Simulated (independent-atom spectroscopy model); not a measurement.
Simulated microprobe data: single-scattering Monte Carlo (8000 tracks, Dirac elastic cross sections, Joy-Luo stopping), k-ratios against notional pure-element standards, absorption on the way out, no fluorescence or Coster-Kronig feeding. H to Be give no line.

**Question.** At 15 keV and take-off angle 52.5° a compound of density 4.77 g/cm³ gives the k-ratios K Kα 0.118, Bi Mα 0.611, S Kα 0.230. It holds only these elements. What is its simplest formula?

**Answer.** The composition follows by iterating the matrix correction: KBiS₂, with mass fractions K 12.5 %, Bi 66.9 %, S 20.5 %. The matrix corrections, mass fraction over k-ratio, are K 1.06, Bi 1.10, S 0.89; the escaping fractions of the generated X-rays are K 0.75, Bi 0.86, S 0.85.

Run: 0.64 s of CPU time on 1 thread of Intel(R) Xeon(R) Processor @ 2.60GHz (shared host), peak memory 0.87 GiB. The time includes the standards where they had not yet been cached.
